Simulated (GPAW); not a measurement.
HgS:

```
Hg S
1.0
     0.00000    2.79076    2.79076
     2.79076    0.00000    2.79076
     2.79076    2.79076    0.00000
Hg S
1 1
Direct
  0.00000 0.00000 0.00000
  0.50000 0.50000 0.50000
```

Measurements of this composition are mostly on another form, of space group No. 152.

Base run:

- Program: GPAW 26.7.0
- Functional: BLYP
- Potentials or basis: PAW data sets generated in the run's folder for this functional
- Cutoff: 600 eV
- Basis: pw
- k mesh: 8 × 8 × 8
- Occupations: fermi-dirac, width 0.05 eV
- Spin: no spin polarisation

Its results: pressure 5.1 GPa.

The run is repeated on the same cell with these changes: functional from BLYP to PBEsol; band points from 60 to 80. What comes out?

Pressure -4.5 GPa.

Wall times with 2 atoms in the input: BLYP band structure, 78 s; PBEsol band structure, 89 s. They ran on one thread of Arm Neoverse N1. Each time covers all that its run computed. The hosts were shared with other jobs, which can slow a run.
